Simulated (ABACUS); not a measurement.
# CeO in ABACUS: convergence with radius

Crystal: CeO.

```
CELL_PARAMETERS angstrom
0.00000 2.48314 2.48314
2.48314 0.00000 2.48314
2.48314 2.48314 0.00000
ATOMIC_POSITIONS crystal
Ce 0.01088 0.98827 0.99158
O 0.47292 0.51770 0.50618
```

The cell comes from a database or a generator and needn't be the stable form of this composition.

The cell isn't the ideal one: atoms moved at random.

```yaml
Program: ABACUS 3.10.1
Task: convergence study
Functional: PBE
Potentials_or_basis: PseudoDojo NC SR 0.4.1 PBE standard, lanthanides 3+ (f in core)
Cutoff: 1361 eV
Density_cutoff: 5442 eV
Basis: TZDP LCAO (the cutoffs set its grid)
k_mesh: 7 × 7 × 7
Occupations: methfessel-paxton, width 0.1 eV
Spin: collinear spin, ferromagnetic start
Starting_moments: "[1.0, 1.0] μB"
```

These are the settings of the first run; the series varies radius, with any setting tied to it.

Hardware: 4 MPI ranks on Intel(R) Xeon(R) Platinum 8375C CPU @ 2.90GHz (Ice Lake) (shared host).

```tsv
radius	energy less the tightest run, at zero smearing (meV/atom)	largest force (eV/Å)	SCF cycles	CPU time (s)
4.5 bohr	801.79	1.260	16	380
5 bohr	242.44	0.999	15	330
6 bohr	16.29	1.193	15	400
7 bohr	5.57	1.222	15	520
8 bohr	5.84	1.222	15	620
9 bohr	4.38	1.220	15	950
10 bohr	0.00	1.219	15	1300
```

Against the tightest run, the largest force stays within 0.005 eV/Å from 7 bohr on. Not settled before the last step: the energy (to 1 meV/atom). The tightest run that finished is the yardstick and may itself not be fully converged.

Caveat, for the tightest run too: the atomic orbitals were generated for these runs and aren't a published set; the magnetic or orbital state may not be the lowest; all typed moments are zero, and the program then starts from 1 μB on every atom. The state reached can hang on the start; a lower one may exist.
